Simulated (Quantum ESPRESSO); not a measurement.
# Fe (Im-3m) in Quantum ESPRESSO: notebook, part 2 of 2

Quantum ESPRESSO 7.5.

## Step 6: Single point, PBE+D3(BJ), collinear spin, ferromagnetic start, 12.02 Å³/atom

Contents of pw.in:

```
&CONTROL
  calculation = 'scf'
  prefix = 'pwscf'
  outdir = './tmp'
  pseudo_dir = './pseudo'
  tprnfor = .true.
  tstress = .true.
  disk_io = 'nowf'
/
&SYSTEM
  ibrav = 0
  nat = 1
  ntyp = 1
  ecutwfc = 90
  nbnd = 17
  occupations = 'smearing'
  smearing = 'fd'
  degauss = 0.00367493
  nspin = 2
  starting_magnetization(1) = 0.1875
  vdw_corr = 'grimme-d3'
  dftd3_version = 4
/
&ELECTRONS
  conv_thr = 2d-10
  electron_maxstep = 120
  mixing_beta = 0.3
/
ATOMIC_SPECIES
Fe    55.8450 Fe.upf
CELL_PARAMETERS angstrom
  -1.4430000000    1.4430000000    1.4430000000
   1.4430000000   -1.4430000000    1.4430000000
   1.4430000000    1.4430000000   -1.4430000000
ATOMIC_POSITIONS crystal
Fe     0.0000000000    0.0000000000    0.0000000000
K_POINTS automatic
13 13 13 0 0 0
```

Potentials or basis: PseudoDojo 0.4.1 SR PBE standard.

Launch:

```sh
$ OMP_NUM_THREADS=1 pw.x -in pw.in > pw.out
```

It converged, with:

| Quantity | Value |
| --- | --- |
| Free energy | -3410.9526 eV |
| Pressure | -8.8 GPa |
| Band gap on the k mesh | none (metal or under the smearing width) |
| Net moment | 2.46 μB per cell |
| Absolute moment | 2.63 μB per cell |
| Site moments | Fe +2.54 μB |
| Valence electrons inside the program's atomic spheres | Fe 14.44 |

Caveat: pairwise dispersion overbinds metals, which lowers pressure and volume.

## Step 7: Single point, PBE+D3(BJ), collinear spin, ferromagnetic start, 12.26 Å³/atom

Changes to pw.in since step 6:

```diff
@@ -31,5 +31,5 @@
 CELL_PARAMETERS angstrom
-  -1.4430000000    1.4430000000    1.4430000000
-   1.4430000000   -1.4430000000    1.4430000000
-   1.4430000000    1.4430000000   -1.4430000000
+  -1.4525565699    1.4525565699    1.4525565699
+   1.4525565699   -1.4525565699    1.4525565699
+   1.4525565699    1.4525565699   -1.4525565699
 ATOMIC_POSITIONS crystal
```

Launch:

```sh
$ OMP_NUM_THREADS=1 pw.x -in pw.in > pw.out
```

Results (log left out):

```
Free energy                                           : -3410.9390 eV
Pressure                                              : -9.8 GPa
Band gap on the k mesh                                : none (metal or under the smearing width)
Net moment                                            : 2.56 μB per cell
Absolute moment                                       : 2.74 μB per cell
Site moments                                          : Fe +2.64 μB
Valence electrons inside the program's atomic spheres : Fe 14.45
```

Caveat: pairwise dispersion overbinds metals, which lowers pressure and volume.

## Step 8: Single point, PBE+D3(BJ), collinear spin, ferromagnetic start, 12.50 Å³/atom

Changes to pw.in since step 7:

```diff
@@ -31,5 +31,5 @@
 CELL_PARAMETERS angstrom
-  -1.4525565699    1.4525565699    1.4525565699
-   1.4525565699   -1.4525565699    1.4525565699
-   1.4525565699    1.4525565699   -1.4525565699
+  -1.4619890197    1.4619890197    1.4619890197
+   1.4619890197   -1.4619890197    1.4619890197
+   1.4619890197    1.4619890197   -1.4619890197
 ATOMIC_POSITIONS crystal
```

Launch:

```sh
$ OMP_NUM_THREADS=1 pw.x -in pw.in > pw.out
```

It converged, with:

```
Free energy                                           : -3410.9230 eV
Pressure                                              : -11.8 GPa
Band gap on the k mesh                                : none (metal or under the smearing width)
Net moment                                            : 2.61 μB per cell
Absolute moment                                       : 2.79 μB per cell
Site moments                                          : Fe +2.69 μB
Valence electrons inside the program's atomic spheres : Fe 14.47
```

Caveat: pairwise dispersion overbinds metals, which lowers pressure and volume.

## Step 9: Single point, PBE+D3(BJ), collinear spin, ferromagnetic start, 12.74 Å³/atom

Changes to pw.in since step 8:

```diff
@@ -31,5 +31,5 @@
 CELL_PARAMETERS angstrom
-  -1.4619890197    1.4619890197    1.4619890197
-   1.4619890197   -1.4619890197    1.4619890197
-   1.4619890197    1.4619890197   -1.4619890197
+  -1.4713013028    1.4713013028    1.4713013028
+   1.4713013028   -1.4713013028    1.4713013028
+   1.4713013028    1.4713013028   -1.4713013028
 ATOMIC_POSITIONS crystal
```

Potentials or basis: PseudoDojo 0.4.1 SR PBE standard.

Launch:

```sh
$ OMP_NUM_THREADS=1 pw.x -in pw.in > pw.out
```

It converged, with:

```
Free energy                                           : -3410.9038 eV
Pressure                                              : -14.0 GPa
Band gap on the k mesh                                : none (metal or under the smearing width)
Net moment                                            : 2.63 μB per cell
Absolute moment                                       : 2.82 μB per cell
Site moments                                          : Fe +2.72 μB
Valence electrons inside the program's atomic spheres : Fe 14.48
```

Caveat: pairwise dispersion overbinds metals, which lowers pressure and volume.

## Step 10: Equation of state, PBE+D3(BJ), collinear spin, ferromagnetic start

No new run: the results of the series are fitted here.

Results:

```
Equilibrium volume : 11.00 Å³/atom (rough: see the caveat)
Bulk modulus       : 117 GPa (rough)
```

Energy against volume, from the lowest point:
| volume (Å³/atom) | energy (meV/atom) |
| --- | --- |
| 11.298 | 0.00 |
| 11.538 | 5.49 |
| 11.778 | 14.97 |
| 12.019 | 27.42 |
| 12.259 | 41.05 |
| 12.499 | 57.03 |
| 12.740 | 76.22 |

Caveat: the fit is doubtful: noisy points or a state that changes with volume; the minimum lies near or beyond the end of the volumes run.

## Step 11: Band structure, PBEsol, collinear spin, ferromagnetic start

Contents of pw.in:

```
&CONTROL
  calculation = 'scf'
  prefix = 'pwscf'
  outdir = './tmp'
  pseudo_dir = './pseudo'
  tprnfor = .true.
  tstress = .true.
  disk_io = 'low'
/
&SYSTEM
  ibrav = 0
  A = 2.49934932
  nat = 1
  ntyp = 1
  ecutwfc = 90
  nbnd = 17
  occupations = 'smearing'
  smearing = 'fd'
  degauss = 0.00367493
  nspin = 2
  starting_magnetization(1) = 0.1875
/
&ELECTRONS
  conv_thr = 2d-10
  electron_maxstep = 120
  mixing_beta = 0.3
/
ATOMIC_SPECIES
Fe    55.8450 Fe.upf
CELL_PARAMETERS alat
  -0.5773502681    0.5773502681    0.5773502681
   0.5773502681   -0.5773502681    0.5773502681
   0.5773502681    0.5773502681   -0.5773502681
ATOMIC_POSITIONS alat
Fe     0.0000000000    0.0000000000    0.0000000000
K_POINTS automatic
13 13 13 0 0 0
```

Contents of bands.in:

```
&CONTROL
  calculation = 'bands'
  prefix = 'pwscf'
  outdir = './tmp'
  pseudo_dir = './pseudo'
  disk_io = 'low'
  verbosity = 'high'
/
&SYSTEM
  ibrav = 0
  A = 2.49934932
  nat = 1
  ntyp = 1
  ecutwfc = 90
  nbnd = 17
  occupations = 'smearing'
  smearing = 'fd'
  degauss = 0.00367493
  nspin = 2
  starting_magnetization(1) = 0.1875
/
&ELECTRONS
  conv_thr = 1d-08
  electron_maxstep = 120
  mixing_beta = 0.3
  diago_full_acc = .true.
/
ATOMIC_SPECIES
Fe    55.8450 Fe.upf
CELL_PARAMETERS alat
  -0.5773502681    0.5773502681    0.5773502681
   0.5773502681   -0.5773502681    0.5773502681
   0.5773502681    0.5773502681   -0.5773502681
ATOMIC_POSITIONS alat
Fe     0.0000000000    0.0000000000    0.0000000000
K_POINTS crystal
60
 0.0000000000  0.0000000000  0.0000000000 1
 0.0416666667 -0.0416666667  0.0416666667 1
 0.0833333333 -0.0833333333  0.0833333333 1
 0.1250000000 -0.1250000000  0.1250000000 1
 0.1666666667 -0.1666666667  0.1666666667 1
 0.2083333333 -0.2083333333  0.2083333333 1
 0.2500000000 -0.2500000000  0.2500000000 1
 0.2916666667 -0.2916666667  0.2916666667 1
 0.3333333333 -0.3333333333  0.3333333333 1
 0.3750000000 -0.3750000000  0.3750000000 1
 0.4166666667 -0.4166666667  0.4166666667 1
 0.4583333333 -0.4583333333  0.4583333333 1
 0.5000000000 -0.5000000000  0.5000000000 1
 0.4375000000 -0.4375000000  0.5000000000 1
 0.3750000000 -0.3750000000  0.5000000000 1
 0.3125000000 -0.3125000000  0.5000000000 1
 0.2500000000 -0.2500000000  0.5000000000 1
 0.1875000000 -0.1875000000  0.5000000000 1
 0.1250000000 -0.1250000000  0.5000000000 1
 0.0625000000 -0.0625000000  0.5000000000 1
 0.0000000000  0.0000000000  0.5000000000 1
 0.0000000000  0.0000000000  0.4444444444 1
 0.0000000000  0.0000000000  0.3888888889 1
 0.0000000000  0.0000000000  0.3333333333 1
 0.0000000000  0.0000000000  0.2777777778 1
 0.0000000000  0.0000000000  0.2222222222 1
 0.0000000000  0.0000000000  0.1666666667 1
 0.0000000000  0.0000000000  0.1111111111 1
 0.0000000000  0.0000000000  0.0555555556 1
 0.0000000000  0.0000000000  0.0000000000 1
 0.0227272727  0.0227272727  0.0227272727 1
 0.0454545455  0.0454545455  0.0454545455 1
 0.0681818182  0.0681818182  0.0681818182 1
 0.0909090909  0.0909090909  0.0909090909 1
 0.1136363636  0.1136363636  0.1136363636 1
 0.1363636364  0.1363636364  0.1363636364 1
 0.1590909091  0.1590909091  0.1590909091 1
 0.1818181818  0.1818181818  0.1818181818 1
 0.2045454545  0.2045454545  0.2045454545 1
 0.2272727273  0.2272727273  0.2272727273 1
 0.2500000000  0.2500000000  0.2500000000 1
 0.2708333333  0.1875000000  0.2708333333 1
 0.2916666667  0.1250000000  0.2916666667 1
 0.3125000000  0.0625000000  0.3125000000 1
 0.3333333333  0.0000000000  0.3333333333 1
 0.3541666667 -0.0625000000  0.3541666667 1
 0.3750000000 -0.1250000000  0.3750000000 1
 0.3958333333 -0.1875000000  0.3958333333 1
 0.4166666667 -0.2500000000  0.4166666667 1
 0.4375000000 -0.3125000000  0.4375000000 1
 0.4583333333 -0.3750000000  0.4583333333 1
 0.4791666667 -0.4375000000  0.4791666667 1
 0.5000000000 -0.5000000000  0.5000000000 1
 0.2500000000  0.2500000000  0.2500000000 1
 0.2083333333  0.2083333333  0.2916666667 1
 0.1666666667  0.1666666667  0.3333333333 1
 0.1250000000  0.1250000000  0.3750000000 1
 0.0833333333  0.0833333333  0.4166666667 1
 0.0416666667  0.0416666667  0.4583333333 1
 0.0000000000  0.0000000000  0.5000000000 1
```

Potentials or basis: PseudoDojo 0.4.1 SR PBEsol standard.

Launch:

```sh
$ OMP_NUM_THREADS=1 pw.x -in pw.in > pw.out
$ OMP_NUM_THREADS=1 pw.x -in bands.in > bands.out
```

It converged, with:

```
Free energy                                           : -3407.2889 eV
Pressure                                              : -15.6 GPa
Band gap on the k mesh                                : none (metal or under the smearing width)
Net moment                                            : 2.38 μB per cell
Absolute moment                                       : 2.51 μB per cell
Site moments                                          : Fe +2.44 μB
Valence electrons inside the program's atomic spheres : Fe 14.43
```

Levels at the corners of the path, in eV from the Fermi level:
Spin up:
| point | band 7 | band 8 | band 9 | band 10 | band 11 | band 12 |
| --- | --- | --- | --- | --- | --- | --- |
| Γ | -2.27 | -2.27 | -1.10 | -1.10 | 23.88 | 23.88 |
| H | -0.03 | -0.03 | -0.03 | 9.40 | 9.40 | 9.40 |
| N | -1.06 | -0.93 | 0.22 | 0.45 | 6.82 | 17.58 |
| Γ | -2.27 | -2.27 | -1.10 | -1.10 | 23.88 | 23.88 |
| P | -3.13 | -0.90 | -0.90 | 8.19 | 8.19 | 8.19 |
| H | -0.03 | -0.03 | -0.03 | 9.40 | 9.40 | 9.40 |
| P | -3.13 | -0.90 | -0.90 | 8.19 | 8.19 | 8.19 |
| N | -1.06 | -0.93 | 0.22 | 0.45 | 6.82 | 17.58 |
Spin down:
```
point  band 3  band 4  band 5  band 6  band 7  band 8  band 9  band 10  band 11  band 12
    Γ  -50.95  -50.95   -8.02    0.00    0.00    0.00    1.86     1.86    23.75    23.75
    H  -51.22  -51.22   -2.59   -2.59    2.57    2.57    2.57     9.70     9.70     9.70
    N  -51.07  -50.95   -3.26   -1.23    0.58    1.74    2.10     2.86     8.36    17.65
    Γ  -50.95  -50.95   -8.02    0.00    0.00    0.00    1.86     1.86    23.75    23.75
    P  -51.13  -51.13   -1.47   -1.47   -1.47    2.15    2.15     9.24     9.24     9.24
    H  -51.22  -51.22   -2.59   -2.59    2.57    2.57    2.57     9.70     9.70     9.70
    P  -51.13  -51.13   -1.47   -1.47   -1.47    2.15    2.15     9.24     9.24     9.24
    N  -51.07  -50.95   -3.26   -1.23    0.58    1.74    2.10     2.86     8.36    17.65
```

Caveat: so large a pressure means that the cell lies far from this level's equilibrium, or that cutoff or potentials fall short.

## Step 12: Overview

```tsv
task	level	potentials or basis	cutoff (eV)	SCF threshold	gap on the mesh (eV)	moment (μB)
band structure	r2SCAN	SG15 PBE 1.2	952	1e-08 Ry	none	2.70
equation of state	PBE+D3(BJ)	PseudoDojo 0.4.1 SR PBE standard	1225	2e-10 Ry	-	-
band structure	PBEsol	PseudoDojo 0.4.1 SR PBEsol standard	1225	2e-10 Ry	none	2.38
```

Alike in all rows: spin collinear, ferromagnetic start; cell as given; k mesh 13 × 13 × 13; smearing fermi-dirac 0.05 eV.

Caveats: the potentials were made for another functional, which shifts forces and pressure (some runs); with symmetry on, this program's meta-GGA energies come out too high by up to tenths of an eV an atom and by a volume-dependent amount, so energies, forces, stress and fitted or relaxed cells aren't listed (some runs); the fit is doubtful: noisy points or a state that changes with volume (some runs); the minimum lies near or beyond the end of the volumes run (some runs); so large a pressure means that the cell lies far from this level's equilibrium, or that cutoff or potentials fall short (some runs).

Absolute energies hang on the potentials; compare differences alone.
